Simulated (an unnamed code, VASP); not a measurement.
**One calculation of TiSe, two programs**

Contents of INCAR:

```
ALGO = Normal
EDIFF = 1E-7
ENCUT = 520
GGA = PS
ISIF = 2
ISMEAR = 0
LASPH = T
LCHARG = T
LELF = T
LREAL = F
LVHAR = T
LWAVE = F
NBANDS = 24
NELM = 80
PREC = Accurate
SIGMA = 0.05
```

The input KPOINTS:

```
k-points
0
Gamma
  7 7 5
```

The input POSCAR:

```
TiSe
1.0
    4.1783570000      0.0000000000      0.0000000000
    0.0000000000      4.1783570000      0.0000000000
    0.0000000000      0.0000000000      5.9844230000
Se Ti
2 2
Direct
    0.0000000000      0.5000000000      0.7605560000
    0.5000000000      0.0000000000      0.2394440000
    0.0000000000      0.0000000000      0.0000000000
    0.5000000000      0.5000000000      0.0000000000
```

File input.yaml:

```yaml
crystal:
  lattice:
    - [4.178357, 0.0, 0.0]
    - [0.0, 4.178357, 0.0]
    - [0.0, 0.0, 5.984423]
  atoms:
    - { symbol: Se, position: [0.0, 0.5, 0.760556] }
    - { symbol: Se, position: [0.5, 0.0, 0.239444] }
    - { symbol: Ti, position: [0.0, 0.0, 0.0] }
    - { symbol: Ti, position: [0.5, 0.5, 0.0] }
hamiltonian:
  xc: pbesol
  pseudopotentials: { kind: paw }
kpoints:
  mp_grid: { grid: [7, 7, 5] }
scf:
  occupations: { method: gaussian, width: 0.05 }
output:
  forces: true
  stress: true
  eigenvalues: true
  write_density: true
  write_potential: true
  elf: true
  volumetric_format: npy
```

The cell comes from a database or a generator and needn't be the stable form of this composition.

Alike in both runs: task single point; functional PBEsol; k mesh 7 × 7 × 5; occupations gaussian, width 0.05 eV; no spin polarisation.

```csv
,VASP,unnamed code
version,VASP 6.6.1,unnamed code
potentials or method,"VASP PAW PBE potentials, release 64 (Se, Ti_pv)",unnamed-code PAW
plane-wave cutoff (eV),520,420
valence electrons in the cell,32,56
```

```tsv
	VASP	unnamed code	unnamed code less VASP
gap on the k mesh at the Fermi level (eV)	none	none	-
pressure (GPa)	-2.7	-2.9	-0.16
largest component of the traceless stress (GPa)	0.55	0.57	+0.028
rms of the force components (eV/Å)	0.125	0.139	+0.0140
```

Atom by atom the forces differ by 0.014 eV/Å (rms over components). A gap of «none» marks a metal or a gap that the smearing closes. The functional is the same, so the differences come from potentials, cutoffs and numerics. The two sets of potentials don't hold the same shells in valence.

Caveats: this functional lacks dispersion, which binds the layers, so the pressure and a relaxed spacing across them are unreliable; the PAW data sets were made with another functional, which shifts forces and pressure a little (VASP); the PAW data sets come from PBE, with cores solved anew for the run's functional, which leaves a small shift of forces and pressure (unnamed code).

Time and hardware:

|  | VASP | unnamed code |
| --- | --- | --- |
| wall time | not given | 4.2 s |
| run on | 1 core | 2 threads |
| processor | Intel Xeon 6975P-C (Granite Rapids) | Intel Xeon Platinum 8259CL (Skylake/Cascade Lake) |
| launch command | `mpirun -np 1 vasp_std > vasp.out` | `dft run input.yaml --threads 2 --pin off --max-ram 5632MiB --backend cpu --events-out ev --progress --plain --runs-dir out` |

Each time is that of a single run on a shared host, so it is rough. A run may also have computed things that aren't shown. The unnamed code was a development build. These times show the scale of the cost.
